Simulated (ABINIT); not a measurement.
# HgS (Fm-3m) in ABINIT: further runs

The runs below take HgS through equation of state, band structure, with PBE, BLYP+D3, PW91, WC, PBEsol.

Everything below comes from runs of ABINIT 10.8.3 (patched build). Logs are shortened: lines on timing, memory, paths and dates and some standing lists are left out, and cuts for length are marked. The log counts tension as positive stress, the text compression.

## 1. The structure

Symmetry: Fm-3m, No. 225, cubic system. The conventional cell has a = 5.582 Å, b = 5.582 Å, c = 5.582 Å, α = 90.00°, β = 90.00°, γ = 90.00°. Around Hg (site symmetry m-3m) lie 6 S at 2.79 Å. S (site symmetry m-3m) is surrounded by 6 Hg at 2.79 Å.

Measurements of this composition are mostly on another form, of space group No. 152.

## 2. Equation of state, PBE

The input, run.abi:

```
# Datasets: one volume each
ndtset 7
getwfk -1
scalecart1 3*0.9795861087
scalecart2 3*0.9864848297
scalecart3 3*0.9932883884
scalecart4 3*1.0000000000
scalecart5 3*1.0066227096
scalecart6 3*1.0131594038
scalecart7 3*1.0196128224

# Pseudopotentials
pp_dirpath "./"
pseudos "Hg.GGA_PBE-JTH.xml, S.GGA_PBE-JTH.xml"

# Structure
acell 3*1.0 Angstrom
rprim
     0.0000000000     2.7907650000     2.7907650000
     2.7907650000     0.0000000000     2.7907650000
     2.7907650000     2.7907650000     0.0000000000
ntypat 2
znucl 80 16
natom 2
typat 1 2
xred
     0.0000000000     0.0000000000     0.0000000000
     0.5000000000     0.5000000000     0.5000000000

# Plane-wave basis
ecut 20.0
pawecutdg 40.0

# k points
kptopt 1
ngkpt 8 8 8
nshiftk 1
shiftk 0.0 0.0 0.0

# Exchange and correlation
ixc 11

# Bands and occupations
nband 13
occopt 3
tsmear 0.00183747

# SCF cycle
nstep 100
tolvrs 1.0e-9

# Output
iomode 3
prtwf 1
prtden 0
prteig 0
prtebands 0
enunit 1
```

Potentials or basis: JTH PAW PBE v2.0.

On the command line:

```console
$ abinit run.abi > log 2>&1
```

run.abo:

```text
.Version 10.8.3 of ABINIT
 DATASET    1 : space group Fm -3 m (#225); Bravais cF (face-center cubic)
================================================================================
 Values of the parameters that define the memory need for DATASET  1.
     intxc =       0    ionmov =       0      iscf =      17    lmnmax =      18
     lnmax =       6     mgfft =      30  mpssoang =       3    mqgrid =    3001
     natom =       2  nloc_mem =       2    nspden =       1   nspinor =       1
    nsppol =       1      nsym =      48    n1xccc =       1    ntypat =       2
    occopt =       3   xclevel =       2
       mpw =        1203          nfft =       27000          nkpt =          29
 PAW method is used; the additional fine FFT grid is defined by:
   mgfftf=        45    nfftf =     91125
================================================================================
================================================================================
[... 71 lines left out ...]
 DATASET    7 : space group Fm -3 m (#225); Bravais cF (face-center cubic)
================================================================================
 Values of the parameters that define the memory need for DATASET  7.
     intxc =       0    ionmov =       0      iscf =      17    lmnmax =      18
     lnmax =       6     mgfft =      32  mpssoang =       3    mqgrid =    3001
     natom =       2  nloc_mem =       2    nspden =       1   nspinor =       1
    nsppol =       1      nsym =      48    n1xccc =       1    ntypat =       2
    occopt =       3   xclevel =       2
       mpw =        1349          nfft =       32768          nkpt =          29
 PAW method is used; the additional fine FFT grid is defined by:
   mgfftf=        45    nfftf =     91125
================================================================================
================================================================================

--------------------------------------------------------------------------------
------------- Echo of variables that govern the present computation ------------
--------------------------------------------------------------------------------
 -outvars: echo values of preprocessed input variables --------
            acell      1.8897261259E+00  1.8897261259E+00  1.8897261259E+00 Bohr
              amu      2.00590000E+02  3.20660000E+01
             ecut      2.00000000E+01 Hartree
           enunit           1
           getwfk          -1
              ixc          11
           jdtset        1    2    3    4    5    6    7
         kptrlatt        8    0    0      0    8    0      0    0    8
          kptrlen1     5.84480111E+01
          kptrlen2     5.88596304E+01
          kptrlen3     5.92655717E+01
          kptrlen4     5.96660269E+01
          kptrlen5     6.00611777E+01
          kptrlen6     6.04511963E+01
          kptrlen7     6.08362461E+01
            natom           2
            nband          13
           ndtset           7
            ngfft1         30      30      30
            ngfft2         30      30      30
            ngfft3         30      30      30
            ngfft4         30      30      30
            ngfft5         32      32      32
            ngfft6         32      32      32
            ngfft7         32      32      32
          ngfftdg          45      45      45
             nkpt          29
            nstep         100
             nsym          48
           ntypat           2
           occopt           3
        pawecutdg      4.00000000E+01 Hartree
         pawxcdev           0
           prtden           0
        prtebands           0
           prteig           0
            rprim1     0.0000000000E+00  2.7337946266E+00  2.7337946266E+00
                       2.7337946266E+00  0.0000000000E+00  2.7337946266E+00
                       2.7337946266E+00  2.7337946266E+00  0.0000000000E+00
            rprim2     0.0000000000E+00  2.7530473358E+00  2.7530473358E+00
                       2.7530473358E+00  0.0000000000E+00  2.7530473358E+00
                       2.7530473358E+00  2.7530473358E+00  0.0000000000E+00
            rprim3     0.0000000000E+00  2.7720344693E+00  2.7720344693E+00
                       2.7720344693E+00  0.0000000000E+00  2.7720344693E+00
                       2.7720344693E+00  2.7720344693E+00  0.0000000000E+00
            rprim4     0.0000000000E+00  2.7907650000E+00  2.7907650000E+00
                       2.7907650000E+00  0.0000000000E+00  2.7907650000E+00
                       2.7907650000E+00  2.7907650000E+00  0.0000000000E+00
            rprim5     0.0000000000E+00  2.8092474262E+00  2.8092474262E+00
                       2.8092474262E+00  0.0000000000E+00  2.8092474262E+00
                       2.8092474262E+00  2.8092474262E+00  0.0000000000E+00
            rprim6     0.0000000000E+00  2.8274898035E+00  2.8274898035E+00
                       2.8274898035E+00  0.0000000000E+00  2.8274898035E+00
                       2.8274898035E+00  2.8274898035E+00  0.0000000000E+00
            rprim7     0.0000000000E+00  2.8454997783E+00  2.8454997783E+00
                       2.8454997783E+00  0.0000000000E+00  2.8454997783E+00
                       2.8454997783E+00  2.8454997783E+00  0.0000000000E+00
          spgroup         225
           tolvrs      1.00000000E-09
           tsmear      1.83747000E-03 Hartree
            typat      1  2
           useylm           1
           xangst1     0.0000000000E+00  0.0000000000E+00  0.0000000000E+00
                       2.7337946266E+00  2.7337946266E+00  2.7337946266E+00
           xangst2     0.0000000000E+00  0.0000000000E+00  0.0000000000E+00
                       2.7530473358E+00  2.7530473358E+00  2.7530473358E+00
           xangst3     0.0000000000E+00  0.0000000000E+00  0.0000000000E+00
                       2.7720344693E+00  2.7720344693E+00  2.7720344693E+00
           xangst4     0.0000000000E+00  0.0000000000E+00  0.0000000000E+00
                       2.7907650000E+00  2.7907650000E+00  2.7907650000E+00
           xangst5     0.0000000000E+00  0.0000000000E+00  0.0000000000E+00
                       2.8092474262E+00  2.8092474262E+00  2.8092474262E+00
           xangst6     0.0000000000E+00  0.0000000000E+00  0.0000000000E+00
                       2.8274898035E+00  2.8274898035E+00  2.8274898035E+00
           xangst7     0.0000000000E+00  0.0000000000E+00  0.0000000000E+00
                       2.8454997783E+00  2.8454997783E+00  2.8454997783E+00
            xcart1     0.0000000000E+00  0.0000000000E+00  0.0000000000E+00
                       5.1661231288E+00  5.1661231288E+00  5.1661231288E+00
            xcart2     0.0000000000E+00  0.0000000000E+00  0.0000000000E+00
                       5.2025054762E+00  5.2025054762E+00  5.2025054762E+00
            xcart3     0.0000000000E+00  0.0000000000E+00  0.0000000000E+00
                       5.2383859585E+00  5.2383859585E+00  5.2383859585E+00
            xcart4     0.0000000000E+00  0.0000000000E+00  0.0000000000E+00
                       5.2737815318E+00  5.2737815318E+00  5.2737815318E+00
            xcart5     0.0000000000E+00  0.0000000000E+00  0.0000000000E+00
                       5.3087082553E+00  5.3087082553E+00  5.3087082553E+00
            xcart6     0.0000000000E+00  0.0000000000E+00  0.0000000000E+00
                       5.3431813525E+00  5.3431813525E+00  5.3431813525E+00
            xcart7     0.0000000000E+00  0.0000000000E+00  0.0000000000E+00
                       5.3772152723E+00  5.3772152723E+00  5.3772152723E+00
             xred      0.0000000000E+00  0.0000000000E+00  0.0000000000E+00
                       5.0000000000E-01  5.0000000000E-01  5.0000000000E-01
            znucl       80.00000   16.00000

================================================================================

 chkinp: Checking input parameters for consistency, jdtset=   1.

 chkinp: Checking input parameters for consistency, jdtset=   2.
[... 40 lines left out ...]
 getcut: wavevector=  0.0000  0.0000  0.0000  ngfft=  45  45  45
         ecut(hartree)=     40.000   => boxcut(ratio)=   2.11533

--- Pseudopotential description ------------------------------------------------
- pspini: atom type   1  psp file is ./Hg.GGA_PBE-JTH.xml
 Pseudopotential format is: paw10
 basis_size (lnmax)=  6 (lmn_size= 18), orbitals=   0   0   1   1   2   2
 Spheres core radius: rc_sph= 2.40020299
 Shapefunction is SIN type: shapef(r)=[sin(pi*r/rshp)/(pi*r/rshp)]**2
 Radius for shape functions =  2.25617906
 Compensation charge density is not taken into account in XC energy/potential

- pspini: atom type   2  psp file is ./S.GGA_PBE-JTH.xml
 Pseudopotential format is: paw10
 basis_size (lnmax)=  4 (lmn_size=  8), orbitals=   0   0   1   1
 Spheres core radius: rc_sph= 1.90380259
 Shapefunction is SIN type: shapef(r)=[sin(pi*r/rshp)/(pi*r/rshp)]**2
 Radius for shape functions =  1.40128485
 Compensation charge density is not taken into account in XC energy/potential

   8.28133943E+02                                ecore*ucvol(ha*bohr**3)
--------------------------------------------------------------------------------

[... 1259 lines left out ...]
-Cartesian components of stress tensor (GPa)         [Pressure= -3.7612E+00 GPa]
- sigma(1 1)=  3.76117418E+00  sigma(3 2)=  0.00000000E+00
- sigma(2 2)=  3.76117418E+00  sigma(3 1)=  0.00000000E+00
- sigma(3 3)=  3.76117418E+00  sigma(2 1)=  0.00000000E+00

== END DATASET(S) ==============================================================
================================================================================

 -outvars: echo values of variables after computation  --------
            acell      1.8897261259E+00  1.8897261259E+00  1.8897261259E+00 Bohr
           etotal1    -5.2540360482E+01
           etotal2    -5.2541036850E+01
           etotal3    -5.2541378489E+01
           etotal4    -5.2541431887E+01
           etotal5    -5.2541228618E+01
           etotal6    -5.2540795265E+01
           etotal7    -5.2540160426E+01
            fcart1    -0.0000000000E+00 -0.0000000000E+00 -0.0000000000E+00
                      -0.0000000000E+00 -0.0000000000E+00 -0.0000000000E+00
            fcart2    -0.0000000000E+00 -0.0000000000E+00 -0.0000000000E+00
                      -0.0000000000E+00 -0.0000000000E+00 -0.0000000000E+00
            fcart3    -0.0000000000E+00 -0.0000000000E+00 -0.0000000000E+00
                      -0.0000000000E+00 -0.0000000000E+00 -0.0000000000E+00
            fcart4    -0.0000000000E+00 -0.0000000000E+00 -0.0000000000E+00
                      -0.0000000000E+00 -0.0000000000E+00 -0.0000000000E+00
            fcart5    -0.0000000000E+00 -0.0000000000E+00 -0.0000000000E+00
                      -0.0000000000E+00 -0.0000000000E+00 -0.0000000000E+00
[... 38 lines left out ...]
                       0.0000000000E+00  0.0000000000E+00  0.0000000000E+00
           xangst1     0.0000000000E+00  0.0000000000E+00  0.0000000000E+00
                       2.7337946266E+00  2.7337946266E+00  2.7337946266E+00
           xangst2     0.0000000000E+00  0.0000000000E+00  0.0000000000E+00
                       2.7530473358E+00  2.7530473358E+00  2.7530473358E+00
           xangst3     0.0000000000E+00  0.0000000000E+00  0.0000000000E+00
                       2.7720344693E+00  2.7720344693E+00  2.7720344693E+00
           xangst4     0.0000000000E+00  0.0000000000E+00  0.0000000000E+00
                       2.7907650000E+00  2.7907650000E+00  2.7907650000E+00
           xangst5     0.0000000000E+00  0.0000000000E+00  0.0000000000E+00
                       2.8092474262E+00  2.8092474262E+00  2.8092474262E+00
           xangst6     0.0000000000E+00  0.0000000000E+00  0.0000000000E+00
                       2.8274898035E+00  2.8274898035E+00  2.8274898035E+00
           xangst7     0.0000000000E+00  0.0000000000E+00  0.0000000000E+00
                       2.8454997783E+00  2.8454997783E+00  2.8454997783E+00
             xred      0.0000000000E+00  0.0000000000E+00  0.0000000000E+00
                       5.0000000000E-01  5.0000000000E-01  5.0000000000E-01
 Calculation completed.
```

It took 2.4 min on 1 thread of Arm Neoverse V1, shared host; peak memory 0.15 GiB.

What came out:

```yaml
Equilibrium_volume: 21.60 Å³/atom
Bulk_modulus: 67 GPa
Pressure_derivative_of_the_bulk_modulus: 5.1
```

Energy against volume, from the lowest point:
```
volume (Å³/atom)  energy (meV/atom)
          20.431              14.58
          20.866               5.37
          21.301               0.73
          21.736               0.00
          22.170               2.77
          22.605               8.66
          23.040              17.30
```

Caveat: pressures at fixed basis lie under the slope of the energies.

## 3. Equation of state, BLYP+D3

Changes to run.abi since step 2:

```diff
@@ -40,3 +40,4 @@
 # Exchange and correlation
-ixc 11
+ixc -106131
+vdw_xc 6
 
@@ -45,3 +46,3 @@
 occopt 3
-tsmear 0.00183747
+tsmear 0.05 eV
 
@@ -57,2 +58,2 @@
 prtebands 0
-enunit 1
+enunit 2
```

Potentials or basis: JTH PAW PBE v2.0.

On the command line:

```console
$ abinit run.abi > log 2>&1
```

Wall time 2.4 min (1 thread of Arm Neoverse V1, shared host); peak memory 0.15 GiB.

It converged, with:

* Equilibrium volume: 21.81 Å³/atom
* Bulk modulus: 74 GPa
* Pressure derivative of the bulk modulus: 5.5

Energy against volume, from the lowest point:
| volume (Å³/atom) | energy (meV/atom) |
| --- | --- |
| 20.431 | 23.23 |
| 20.866 | 10.37 |
| 21.301 | 2.87 |
| 21.736 | 0.00 |
| 22.170 | 1.24 |
| 22.605 | 6.10 |
| 23.040 | 14.11 |

Caveat: pressures at fixed basis lie under the slope of the energies; the PAW data sets were made with another functional, which shifts forces and pressure a little. Spin-orbit coupling is left out, which matters for the levels of Hg.

(Continued in part 2 of 3.)
